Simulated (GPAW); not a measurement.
The system is InPd.

```xyz
2
Lattice="3.2719 0.0000 0.0000 0.0000 3.2719 0.0000 0.0000 0.0000 3.2719" Properties=species:S:1:pos:R:3 pbc="T T T"
In    0.0000    0.0000    0.0000
Pd    1.6359    1.6359    1.6359
```

The cell comes from a database or a generator and needn't be the stable form of this composition.

- Program: GPAW 26.7.0
- Task: relaxation of cell and atoms
- Functional: LDA
- Potentials or basis: the program's PAW data sets (release 1.2.1) made for this functional
- Cutoff: 600 eV
- Basis: pw
- k mesh: 8 × 8 × 8
- Occupations: fermi-dirac, width 0.05 eV
- Spin: no spin polarisation

At the start: pressure -7.2 GPa; volume 17.51 Å³/atom.

Question: How do energy, volume and symmetry change on relaxing?

Answer: Over 9 steps the energy falls by 21.8 meV/atom and the volume is 16.57 Å³/atom (-5.4 %); space group Pm-3m (No. 221, to 0.05 Å).

The path:
```tsv
step	energy change (eV)	largest force (eV/Å)	pressure (GPa)	volume (Å³)
1	0.0000	0.0000	-7.20	35.03
2	-0.0166	0.0000	-5.82	34.62
3	-0.0368	0.0000	-3.09	33.89
4	-0.0433	0.0000	0.72	33.01
5	-0.0434	0.0000	0.68	33.02
6	-0.0434	0.0000	0.59	33.04
7	-0.0435	0.0000	0.47	33.07
8	-0.0436	0.0000	0.33	33.10
9	-0.0437	0.0000	0.16	33.13
```

Final structure:
```
CELL_PARAMETERS angstrom
3.21182 0.00000 0.00000
0.00000 3.21182 0.00000
0.00000 0.00000 3.21182
ATOMIC_POSITIONS crystal
In 0.00000 0.00000 0.00000
Pd 0.50000 0.50000 0.50000
```

Caveat: the real-space grid changes only in steps as the cell moves.

The LDA cell relaxation behind this (2 atoms in its input) took 3.1 min (wall time) on one thread of Arm Neoverse N1. The host was shared, so the time is rough.
